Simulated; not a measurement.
Method: DFT PBE, scalar-relativistic, plane waves, PAW. Settings: cutoff 420 eV, Γ-centred meshes no coarser than 0.19 Å⁻¹ for metals and 0.3 Å⁻¹ for insulators (2π included), Gaussian smearing.

All energies are static (0 K, no zero-point motion). Only the structures computed here compete, so a lower one can exist. The k mesh leaves about 4 meV/atom of noise in metals. No dispersion correction is applied, so the spacing between layers, chains or molecules is poorly fixed, and with it the volume and density (SnTe R-3m). Spin–orbit coupling is left out. No run is spin-polarised.

6 distinct structures were compared, and 2 of them are shown here.

(1) Order these relaxed structures of SnTe by energy, lowest first, with the energy over the lowest of them.
A.

```xyz
2
Lattice="0.0000 3.2049 3.2049 3.2049 0.0000 3.2049 3.2049 3.2049 0.0000" Properties=species:S:1:pos:R:3 pbc="T T T"
Sn    0.0000    0.0000    0.0000
Te    3.2049    3.2049    3.2049
```

B.

```xyz
4
Lattice="2.1690 1.2522 9.2644 -2.1690 1.2522 9.2644 0.0000 -2.5045 9.2644" Properties=species:S:1:pos:R:3 pbc="T T T"
Sn    0.0000    0.0000    5.7590
Sn    0.0000    0.0000   22.0341
Te    0.0000    0.0000   11.1842
Te    0.0000    0.0000   16.6089
```

Answers

(1) A (0 meV/atom), B (41 meV/atom).

Time and hardware: 12 of the runs behind this (PBE cell relaxation; inputs of 2 to 8 atoms) took 8.3 s to 9.7 min of wall time each (median 45 s), on 1 to 4 threads of Arm Neoverse V1 or Arm Neoverse V2 (where recorded). Some hosts were shared, and the program was a development build.
